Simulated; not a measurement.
This Al2Ru structure is the end of a relaxation. The cell was found from a structure generator's guess, not taken from experiment.

The calculation used DFT PBE, scalar-relativistic, plane waves, PAW. Cutoff 420 eV, Γ-centred mesh, Gaussian smearing, no spin polarisation.

```cif
data_structure
_symmetry_space_group_name_H-M 'P 1'
_symmetry_Int_Tables_number 1
_cell_length_a 2.5355
_cell_length_b 4.7515
_cell_length_c 5.2895
_cell_angle_alpha 90.000
_cell_angle_beta 90.000
_cell_angle_gamma 90.000
_cell_volume 63.72
loop_
_atom_site_label
_atom_site_type_symbol
_atom_site_fract_x
_atom_site_fract_y
_atom_site_fract_z
_atom_site_occupancy
Al1 Al 0.00000 0.50000 0.50000 1
Al2 Al 0.00000 0.50000 0.00000 1
Ru1 Ru 0.00000 0.00000 0.00000 1
```

The zero of energy is the elements' standard structures at the same level; no fitted shifts are applied.

Problem. Find its symmetry and describe it.

Solution. Pmmm (No. 47). Conventional cell: a = 2.536 Å, b = 4.751 Å, c = 5.289 Å. Al on its first site is surrounded by 4 Al at 2.54–2.64 Å; Al on its second site is surrounded by 2 Ru at 2.38 Å and 4 Al at 2.54–2.64 Å; Ru is surrounded by 2 Al at 2.38 Å and 2 Ru at 2.54 Å.

Problem. How far does it lie from the elements in energy?

Solution. +0.91 eV/atom. It can't be a ground state, since the elements alone are lower.

Problem. Is it a metal?

Solution. Yes, bands cross the Fermi level on the 18×10×10 mesh.

The last run used an 18×10×10 mesh (in the run's order of axes) for its 3-atom cell and Gaussian smearing of 0.10 eV. A structure relaxed within its symmetry needn't be a true minimum. Another cell of Al2Ru relaxed alike, in Fddd (a Materials Project cell), lies 1.60 eV/atom lower, so this cell isn't the stable form at this level.

Wall-clock times, where recorded: PBE single point (2 runs, 3 atoms), 2.6 to 8.2 s each; PBE cell relaxation (3 runs, 3 to 6 atoms), 44 to 87 s each. They ran on one thread of Intel Xeon Platinum 8259CL (Skylake/Cascade Lake). Launch command: `dft run input.yaml --threads 1 --pin off --max-ram 2560MiB --backend cpu --events-out ev --progress --plain --runs-dir out`. Each time covers all that its run computed. The hosts were shared with other jobs. The program was a development build.
